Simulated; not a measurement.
Debugging cell relaxations under several functionals of AlAs, space group F-43m (the DFT code, driven from Python).

The script reads `alas.extxyz`:
```text
2
Lattice="0.0 2.8304 2.8304 2.8304 0.0 2.8304 2.8304 2.8304 0.0" Properties=species:S:1:pos:R:3 pbc="T T T"
Al    0.00000000    0.00000000    0.00000000
As    1.41520000    1.41520000    1.41520000
```

The script, `run_lattice.py`:
```python
"""Relaxed cell of AlAs under several functionals."""

import dft as az
import numpy as np

params = {
    "mesh": (6, 6, 6),
    "smearing": "fixed",
    "force_tol": 0.01,
}

def edges_and_angles(cell):
    cell = np.asarray(cell)
    a, b, c = np.linalg.norm(cell, axis=1)
    cosines = cell[1] @ cell[2] / (b * c), cell[0] @ cell[2] / (a * c), cell[0] @ cell[1] / (a * b)
    return (a, b, c, *np.degrees(np.arccos(cosines)))

structure = az.Crystal.from_extxyz("alas.extxyz")

job = (
    structure
    .basis(17 * az.Ha)
    .kpoints(*params["mesh"])
    .occupations(params["smearing"])
    .relax(cell=True, force_tolerance=params["force_tol"], max_steps=30)
)

levels = [("revpbe", "d3bj"), ("pbe", "none"), ("pbe", "d4")]
print("level            a       b       c    alpha   beta  gamma  V/atom  steps")
for name, dispersion in levels:
    seen = []
    run = job.functional(name, dispersion=dispersion).session().plan()
    res = run.execute(on_event=lambda e: seen.append(e) if e["event"] == "relax_step" else None)
    cell = res.lattice.cell_ang
    label = name if dispersion == "none" else f"{name}+{dispersion}"
    print("{:13s} {:7.4f} {:7.4f} {:7.4f} {:6.2f} {:6.2f} {:6.2f}".format(label, *edges_and_angles(cell)), f"{abs(np.linalg.det(cell)) / len(res.lattice.sites):7.3f} {len(seen):5d}")
```

```console
$ python run_lattice.py
Traceback (most recent call last):
  File "run_lattice.py", line 22, in <module>
    .basis(17 * az.Ha)
     ^^^^^
AttributeError: 'Crystal' object has no attribute 'basis'
$ echo $?
1
```

Find the fault and give the corrected script.

The fault: settings are called on the crystal, without .calculation(). The change:

```diff
--- before
+++ after
@@ -20,3 +20,3 @@
 job = (
-    structure
+    structure.calculation()
     .basis(17 * az.Ha)
```

With that change:

Running `python run_lattice.py` prints:
```text
level            a       b       c    alpha   beta  gamma  V/atom  steps
revpbe+d3bj    3.9848  3.9848  3.9848  60.00  60.00  60.00  22.370     4
pbe            4.0504  4.0504  4.0504  60.00  60.00  60.00  23.493     4
pbe+d4         4.0050  4.0050  4.0050  60.00  60.00  60.00  22.712     3
```

Caveats:
- Forces vanish by symmetry, so the ions can't move, and the end may be a saddle.
- Edges and angles are those of the cell as typed, here a primitive one, not of the conventional cell.
- The structure is a deposited one; some such entries were measured under pressure or heat, so a shift against it needn't be the functional's error alone.
- Timing: 13 s on 1 thread of Arm Neoverse V1, with other jobs on the host, peak memory 0.39 GiB.
